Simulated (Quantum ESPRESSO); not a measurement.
SiO2:

```xyz
9
Lattice="4.9166 0.0000 0.0000 -2.4583 4.2579 0.0000 0.0000 0.0000 5.4316" Properties=species:S:1:pos:R:3 pbc="T T T"
Si    2.3049    0.0000    3.6211
Si    1.3058    2.2618    0.0000
Si   -1.1524    1.9961    1.8105
O     3.2409    0.6154    2.4561
O     2.7632    2.4989    0.6455
O     1.3708    1.1435    4.2666
O     0.3049    1.7589    1.1650
O     0.7826    3.6424    4.7861
O    -1.0875    3.1144    2.9756
```

The cell comes from a database or a generator and needn't be the stable form of this composition.

Base run:

* Program: Quantum ESPRESSO 7.5
* Functional: PBE
* Potentials or basis: SSSP 1.3 efficiency PBE
* Cutoff: 748 eV
* Density cutoff: 5987 eV
* k mesh: 6 × 6 × 5
* Occupations: fermi-dirac, width 0.05 eV
* Spin: no spin polarisation

Its results: band gap on the k mesh 5.95 eV, indirect (least direct gap 6.26 eV); pressure 6.0 GPa; largest force 0.313 eV/Å.

Task: The run is repeated on the same cell with these changes: functional from PBE to r2SCAN; potentials or basis from SSSP 1.3 efficiency PBE to SG15 PBE 1.2; cutoff from 748 eV to 1197 eV; density cutoff from 5987 eV to 4789 eV. What comes out?

Result: Band gap on the k mesh 6.53 eV, indirect (least direct gap 6.83 eV); pressure 1.7 GPa; largest force 0.141 eV/Å.

Caveats: the potentials were made for another functional, which shifts forces and pressure (some runs); some levels on the path didn't converge (some runs).

Wall time of the runs with 9 atoms in the input: PBE band structure, 85 s; r2SCAN band structure, 8.2 min. They ran on 2 MPI ranks of AMD EPYC 9R45 (Zen 5). This isn't a like-for-like benchmark. The hosts were shared, so the times are rough.
